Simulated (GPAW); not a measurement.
# ZrO2 (Fm-3m) in GPAW: further runs, part 2 of 2

GPAW 26.7.0. Earlier steps stand in the parts before.

### 3 Optical spectrum by the Bethe-Salpeter equation, LDA+U

run.py

```python
import numpy as np
import spglib
from ase import Atoms
from ase.dft.bandgap import bandgap
from ase.io import read, write
from gpaw import GPAW, PW
from gpaw.response.bse import BSE

atoms = read('ZrO2.cif')
cell, positions, numbers = spglib.find_primitive(
    (atoms.cell[:], atoms.get_scaled_positions(), atoms.numbers), symprec=1e-4)
atoms = Atoms(numbers, cell=cell, scaled_positions=positions, pbc=True)

calc = GPAW(mode=PW(600),
            xc='LDA',
            kpts={'size': (7, 7, 7), 'gamma': True},
            occupations={'name': 'fermi-dirac', 'width': 0.001},
            setups={'Zr': ':d,1.0'},
            nbands=24,
            convergence={'density': 1e-06},
            maxiter=150,
            txt='gpaw.txt')
atoms.calc = calc
energy = atoms.get_potential_energy()
calc.write('gs.gpw')
write('result.traj', atoms)
print(f'Energy: {energy:.6f} eV')
print('Fermi level:', round(calc.get_fermi_level(), 4), 'eV')
print(f'Gap: {bandgap(calc)[0]:.4f} eV, direct: {bandgap(calc, direct=True)[0]:.4f} eV')

dense = calc.fixed_density(kpts={'size': (6, 6, 6), 'gamma': True},
                           nbands=78, convergence={'bands': 72, 'eigenstates': 1e-7},
                           update_fermi_level=True, txt='dense.txt')
dense.write('dense.gpw', mode='all')
gap = bandgap(dense, direct=True)[0]
print(f'Direct gap on the dense mesh: {gap:.4f} eV')

bse = BSE('dense.gpw',
          ecut=30,
          valence_bands=range(9, 12),
          conduction_bands=range(12, 14),
          nbands=72,
          mode='BSE',
          integrate_gamma='sphere',
          direction=0,
          txt='bse.txt',
          eshift=1.74)
bse.get_dielectric_function(w_w=np.linspace(0, 15, 301), eta=0.1, filename='bse.csv', write_eig='eig.dat')
_, energies, weights = np.loadtxt('eig.dat', unpack=True)
bright = energies[weights > 1e-3 * weights.max()]
print(f'Lowest exciton {energies.min():.4f} eV, lowest bright one {bright.min():.4f} eV')
```

ZrO2.cif is that of step 2.

Potentials or basis: the program's PAW data sets (release 1.2.1) made for this functional, pw.

Run with:

```bash
$ OMP_NUM_THREADS=1 python run.py
```

gpaw.txt:

```text
__  _  _
 | _ |_)|_||  |
 |__||  | ||/\| - 26.7.0

Input parameters:
  mode=PW(ecut=600.0),
  convergence={'density': 1e-06},
  kpts=MonkhorstPack(size=(7, 7, 7), gamma=True),
  maxiter=150,
  nbands=24,
  occupations=Occupations(name='fermi-dirac', width=0.001),
  setups={'Zr': ':d,1.0'},
  xc=XC(name='LDA')

Diagonalizing LCAO Hamiltonian
Converting LCAO to pw mode

                   O

           O

       Zr

Atoms  # Å, Bohr magnetons
|   | symbol |        x |        y |        z |    initial magnetic moments |
|---|--------|----------|----------|----------|-----------------------------|
| 0 |     Zr | 0.000000 | 0.000000 | 0.000000 | ( 0.0000,  0.0000,  0.0000) |
| 1 |      O | 3.817609 | 3.817609 | 3.817609 | ( 0.0000,  0.0000,  0.0000) |
| 2 |      O | 1.272536 | 1.272536 | 1.272536 | ( 0.0000,  0.0000,  0.0000) |

Unit cell  # Å
| periodic |        x |        y |        z |  lengths |    angles |
|----------|----------|----------|----------|----------|-----------|
|      yes | 0.000000 | 2.545073 | 2.545073 | 3.599276 | 60.000000 |
|      yes | 2.545073 | 0.000000 | 2.545073 | 3.599276 | 60.000000 |
|      yes | 2.545073 | 2.545073 | 0.000000 | 3.599276 | 60.000000 |

Number of symmetries: 48
Symmetry operations  # r_c * U_cc + t_c -> r_c
|    | kind |            matrix            |
|----|------|------------------------------|
|  0 |  σ   |  1, 0, 0,  1, 0,-1,  1,-1, 0 |
|  1 |  C2  |  1, 0, 0,  1,-1, 0,  1, 0,-1 |
|  2 |  E   |  1, 0, 0,  0, 1, 0,  0, 0, 1 |
[... 161 lines left out ...]
  History deletion threshold: 6.0
  Fourier metric: weight=20.0, sigma=0.015

occupation numbers:
  Fermi-Dirac:
    width: 0.0010  # eV

poisson solver:
  ecut: 4800.0  # eV

xc functional:
  name: None

convergence criteria:
- Maximum integral of absolute [dens]ity change: 1e-06 electrons / valence electron
- Maximum [total energy] change in last 3 cyles: 0.0005 eV / valence electron
- Maximum integral of absolute [eigenst]ate change: 4e-08 eV^2 / valence electron
maximum number of iterations: 150

SCF iterations
|iter     | |      energy | eigst |  dens |
|---------|-|-------------|-------|-------|
|iter:   1| |  -34.237990 | -0.01 |       |
|iter:   2| |  -33.071432 | -1.70 | -0.80 |
|iter:   3| |  -30.062703 | -0.87 | -0.86 |
|iter:   4| |  -30.026091 | -2.62 | -1.46 |
|iter:   5| |  -30.017499 | -3.24 | -1.72 |
|iter:   6| |  -30.016815c| -4.44 | -2.73 |
|iter:   7| |  -30.016826c| -6.17 | -3.35 |
|iter:   8| |  -30.016827c| -7.21 | -3.76 |
|iter:   9| |  -30.016827c| -8.32c| -4.64 |
|iter:  10| |  -30.016827c| -9.48c| -5.63 |
|iter:  11| |  -30.016827c|-10.02c| -6.28c|

Converged in 11 steps
Energy contributions relative to reference atoms: (reference = -101842.378832)

Energy contributions:
  Kinetic:          17.180040
  Coulomb:         -21.683285
  Zero:              0.437428
  External:          0.000000
  Xc:              -25.951010
  Entropy:          -0.000000
  Spinorbit:         0.000000
  ----------------------------
  Free energy:     -30.016827
  Extrapolated:    -30.016827

dipole moment: (-18.664380, -18.664380, -18.664380)  # |e|*Ang

Fermi level: 8.578
Eigenvalues  # (at kpt = [0.000, 0.000, 0.000])
| band index |      eig [eV] | occ [0-2] |
|------------|---------------|-----------|
|          0 |       -40.260 |     2.000 |
|        ... |               |           |
|          4 |       -10.074 |     2.000 |
|          5 |        -7.383 |     2.000 |
|          6 |         2.643 |     2.000 |
|          7 |         2.643 |     2.000 |
|          8 |         2.643 |     2.000 |
|          9 |         7.340 |     2.000 |
[... 8 lines left out ...]
|         18 |        21.851 |     0.000 |
|         19 |        21.851 |     0.000 |
|        ... |               |           |
|         23 |        31.629 |     0.000 |

Gap: 3.648 eV
Transition (v -> c):
  (s=0, k=15, n=11, [0.43, 0.43, -0.14]) -> (s=0, k=0, n=12, [0.00, 0.00, 0.00])
Direct/indirect transitions are different
Direct gap: 4.094 eV
Transition at: (s=0, k=0, n=11, [0.00, 0.00, 0.00])
# Writing to gs.gpw (mode='')
```

stdout:

```text
Energy: -30.016827 eV
Fermi level: 8.5777 eV
Gap: 3.6477 eV, direct: 4.0940 eV
Direct gap on the dense mesh: 3.8404 eV
Lowest exciton 5.2038 eV, lowest bright one 5.4499 eV
```

What came out:

```yaml
Free_energy: -30.0168 eV
Band_gap_on_the_k_mesh_mean-field_level: 3.65 eV, indirect (least direct gap 4.09 eV)
Exciton_binding_energy: 0.38 eV
```

Lowest exciton energies (eV): 5.20, 5.20, 5.26, 5.45, 5.45, 5.45, 5.46, 5.46

Caveat: the band lists can cut through equal levels, which moves peak heights; the k mesh is coarse; on so coarse a mesh excitons come out too strongly bound; on this mesh the treatment of q = 0 moves the result by about a tenth of an eV; the long-wavelength limit can be off by several per cent where d states take part; response on these states lacks terms of the Hamiltonian; the static dielectric constant lacks the antiresonant part and is too small; spectra need much finer meshes, so this one isn't converged.

### 4 Optical spectrum, LDA+U

run.py

```python
import spglib
from ase import Atoms
from ase.dft.bandgap import bandgap
from ase.io import read, write
from gpaw import GPAW, PW
from gpaw.response.df import DielectricFunction

atoms = read('ZrO2.cif')
cell, positions, numbers = spglib.find_primitive(
    (atoms.cell[:], atoms.get_scaled_positions(), atoms.numbers), symprec=1e-4)
atoms = Atoms(numbers, cell=cell, scaled_positions=positions, pbc=True)

calc = GPAW(mode=PW(600),
            xc='LDA',
            kpts={'size': (7, 7, 7), 'gamma': True},
            occupations={'name': 'fermi-dirac', 'width': 0.05},
            setups={'Zr': ':d,1.0'},
            nbands=24,
            convergence={'density': 1e-06},
            maxiter=60,
            txt='gpaw.txt')
atoms.calc = calc
energy = atoms.get_potential_energy()
calc.write('gs.gpw')
write('result.traj', atoms)
print(f'Energy: {energy:.6f} eV')
print('Fermi level:', round(calc.get_fermi_level(), 4), 'eV')
print(f'Gap: {bandgap(calc)[0]:.4f} eV, direct: {bandgap(calc, direct=True)[0]:.4f} eV')

dense = calc.fixed_density(kpts={'size': (4, 4, 4), 'gamma': True},
                           nbands=27, convergence={'bands': 21, 'eigenstates': 1e-7},
                           update_fermi_level=True, txt='dense.txt')
dense.write('dense.gpw', mode='all')

df = DielectricFunction('dense.gpw', frequencies={'type': 'nonlinear', 'domega0': 0.1, 'omega2': 5},
                        eta=0.05, ecut=50, nbands=21, eshift=1.74, intraband=False, txt='df.txt')
for direction in ['x']:
    df.get_dielectric_function(xc='Bootstrap', direction=direction, filename=f'df_{direction}.csv')
    e0, e = df.get_macroscopic_dielectric_constant(xc='Bootstrap', direction=direction)
    print(f'{direction}: static eps {e0:.4f} without, {e:.4f} with local fields')
```

ZrO2.cif is that of step 3.

Potentials or basis: the program's PAW data sets (release 1.2.1) made for this functional, pw.

Run with:

```bash
$ OMP_NUM_THREADS=1 python run.py
```

gpaw.txt:

```text
__  _  _
 | _ |_)|_||  |
 |__||  | ||/\| - 26.7.0

Input parameters:
  mode=PW(ecut=600.0),
  convergence={'density': 1e-06},
  kpts=MonkhorstPack(size=(7, 7, 7), gamma=True),
  maxiter=60,
  nbands=24,
  occupations=Occupations(name='fermi-dirac', width=0.05),
  setups={'Zr': ':d,1.0'},
  xc=XC(name='LDA')

Diagonalizing LCAO Hamiltonian
Converting LCAO to pw mode

                   O

           O

       Zr

Atoms  # Å, Bohr magnetons
|   | symbol |        x |        y |        z |    initial magnetic moments |
|---|--------|----------|----------|----------|-----------------------------|
| 0 |     Zr | 0.000000 | 0.000000 | 0.000000 | ( 0.0000,  0.0000,  0.0000) |
| 1 |      O | 3.817609 | 3.817609 | 3.817609 | ( 0.0000,  0.0000,  0.0000) |
| 2 |      O | 1.272536 | 1.272536 | 1.272536 | ( 0.0000,  0.0000,  0.0000) |

Unit cell  # Å
| periodic |        x |        y |        z |  lengths |    angles |
|----------|----------|----------|----------|----------|-----------|
|      yes | 0.000000 | 2.545073 | 2.545073 | 3.599276 | 60.000000 |
|      yes | 2.545073 | 0.000000 | 2.545073 | 3.599276 | 60.000000 |
|      yes | 2.545073 | 2.545073 | 0.000000 | 3.599276 | 60.000000 |

Number of symmetries: 48
Symmetry operations  # r_c * U_cc + t_c -> r_c
|    | kind |            matrix            |
|----|------|------------------------------|
|  0 |  σ   |  1, 0, 0,  1, 0,-1,  1,-1, 0 |
|  1 |  C2  |  1, 0, 0,  1,-1, 0,  1, 0,-1 |
|  2 |  E   |  1, 0, 0,  0, 1, 0,  0, 0, 1 |
|  3 |  σ   |  1, 0, 0,  0, 0, 1,  0, 1, 0 |
|  4 |  C4  |  1, 0,-1,  1, 0, 0,  1,-1, 0 |
|  5 |  S6  |  1, 0,-1,  1,-1, 0,  1, 0, 0 |
|  6 |  σ   |  1, 0,-1,  0, 1,-1,  0, 0,-1 |
|  7 |  C3  |  1, 0,-1,  0, 0,-1,  0, 1,-1 |
|  8 |  S6  |  1,-1, 0,  1, 0, 0,  1, 0,-1 |
|  9 |  C4  |  1,-1, 0,  1, 0,-1,  1, 0, 0 |
| 10 |  C3  |  1,-1, 0,  0,-1, 1,  0,-1, 0 |
| 11 |  σ   |  1,-1, 0,  0,-1, 0,  0,-1, 1 |
| 12 |  σ   |  0, 1, 0,  1, 0, 0,  0, 0, 1 |
| 13 |  C4  |  0, 1, 0,  0, 1,-1, -1, 1, 0 |
| 14 |  C3  |  0, 1, 0,  0, 0, 1,  1, 0, 0 |
| 15 |  S6  |  0, 1, 0, -1, 1, 0,  0, 1,-1 |
| 16 |  C2  |  0, 1,-1,  1, 0,-1,  0, 0,-1 |
| 17 |  σ   |  0, 1,-1,  0, 1, 0, -1, 1, 0 |
| 18 |  S4  |  0, 1,-1,  0, 0,-1,  1, 0,-1 |
| 19 |  C4  |  0, 1,-1, -1, 1, 0,  0, 1, 0 |
| 20 |  C3  |  0, 0, 1,  1, 0, 0,  0, 1, 0 |
| 21 |  σ   |  0, 0, 1,  0, 1, 0,  1, 0, 0 |
| 22 |  S6  |  0, 0, 1,  0,-1, 1, -1, 0, 1 |
| 23 |  C4  |  0, 0, 1, -1, 0, 1,  0,-1, 1 |
| 24 |  S4  |  0, 0,-1,  1, 0,-1,  0, 1,-1 |
| 25 |  C3  |  0, 0,-1,  0, 1,-1,  1, 0,-1 |
| 26 |  C2  |  0, 0,-1,  0,-1, 0, -1, 0, 0 |
[... 94 lines left out ...]

    Using partial waves for Zr as LCAO basis

  O:
    name:    Oxygen
    Z:       8.0
    valence: 6
    core:    2
    charge:  0.0  # [|e|]
    compensation charges:
      type: gauss
      rc: 0.21  # [Å]
      lmax: 2
    cutoffs:
      filter: 1.17  # [Å]
      core: 0.83  # [Å]
    projectors
    | kind |    occ | energy [eV] | rcut [Å] |
    |------|--------|-------------|----------|
    |   2s |  2.000 |     -23.752 |    0.688 |
    |   2p |  4.000 |      -9.195 |    0.598 |
    |    s |        |       3.459 |    0.688 |
    |    p |        |      18.016 |    0.598 |
    |    d |        |       0.000 |    0.619 |

    Using partial waves for O as LCAO basis

Reference energy: -101842.378832  # eV

eigensolver:
  PPCG
  Converge bands: occupied
  niter=2

density mixing:
  MSR1-Mixer
  Pratt-step length: 0.05
  Maximum mixing coefficient: 0.75
  Old densities: 10
  SVD Regularization: 0.005
  Good broyden scale: 1.0
  Trust region scale: 1.0
  Backstep threshold: 4.0
  History deletion threshold: 6.0
  Fourier metric: weight=20.0, sigma=0.015

occupation numbers:
  Fermi-Dirac:
    width: 0.0500  # eV

poisson solver:
  ecut: 4800.0  # eV

xc functional:
  name: None

convergence criteria:
- Maximum integral of absolute [dens]ity change: 1e-06 electrons / valence electron
- Maximum [total energy] change in last 3 cyles: 0.0005 eV / valence electron
- Maximum integral of absolute [eigenst]ate change: 4e-08 eV^2 / valence electron
maximum number of iterations: 60

SCF iterations
|iter     | |      energy | eigst |  dens |
|---------|-|-------------|-------|-------|
|iter:   1| |  -34.237990 | -0.01 |       |
|iter:   2| |  -33.071432 | -1.70 | -0.80 |
|iter:   3| |  -30.062703 | -0.87 | -0.86 |
|iter:   4| |  -30.026091 | -2.62 | -1.46 |
|iter:   5| |  -30.017499 | -3.24 | -1.72 |
|iter:   6| |  -30.016815c| -4.44 | -2.73 |
|iter:   7| |  -30.016826c| -6.17 | -3.35 |
|iter:   8| |  -30.016827c| -7.21 | -3.76 |
|iter:   9| |  -30.016827c| -8.32c| -4.64 |
|iter:  10| |  -30.016827c| -9.48c| -5.63 |
|iter:  11| |  -30.016827c|-10.02c| -6.28c|

Converged in 11 steps
Energy contributions relative to reference atoms: (reference = -101842.378832)

Energy contributions:
  Kinetic:          17.180040
  Coulomb:         -21.683285
  Zero:              0.437428
  External:          0.000000
  Xc:              -25.951010
  Entropy:          -0.000000
  Spinorbit:         0.000000
  ----------------------------
  Free energy:     -30.016827
  Extrapolated:    -30.016827

dipole moment: (-18.664380, -18.664380, -18.664380)  # |e|*Ang

Fermi level: 8.878
Eigenvalues  # (at kpt = [0.000, 0.000, 0.000])
| band index |      eig [eV] | occ [0-2] |
|------------|---------------|-----------|
|          0 |       -40.260 |     2.000 |
|        ... |               |           |
|          4 |       -10.074 |     2.000 |
|          5 |        -7.383 |     2.000 |
|          6 |         2.643 |     2.000 |
|          7 |         2.643 |     2.000 |
|          8 |         2.643 |     2.000 |
|          9 |         7.340 |     2.000 |
[... 8 lines left out ...]
|         18 |        21.851 |     0.000 |
|         19 |        21.851 |     0.000 |
|        ... |               |           |
|         23 |        31.629 |     0.000 |

Gap: 3.648 eV
Transition (v -> c):
  (s=0, k=15, n=11, [0.43, 0.43, -0.14]) -> (s=0, k=0, n=12, [0.00, 0.00, 0.00])
Direct/indirect transitions are different
Direct gap: 4.094 eV
Transition at: (s=0, k=0, n=11, [0.00, 0.00, 0.00])
# Writing to gs.gpw (mode='')
```

The run converged, but some of its settings lie outside the range that counts as converged, so its numbers aren't taken as properties of the crystal.

Results:

* Free energy: -30.0168 eV
* Band gap on the k mesh: 3.65 eV, indirect (least direct gap 4.09 eV)

Caveat: the k mesh is coarse (spacing up to 0.53 Å⁻¹), so the values aren't converged; the long-wavelength limit can be off by several per cent where d states take part; response on these states lacks terms of the Hamiltonian; spectra need much finer meshes, so this one isn't converged; independent-particle spectra lack excitons.
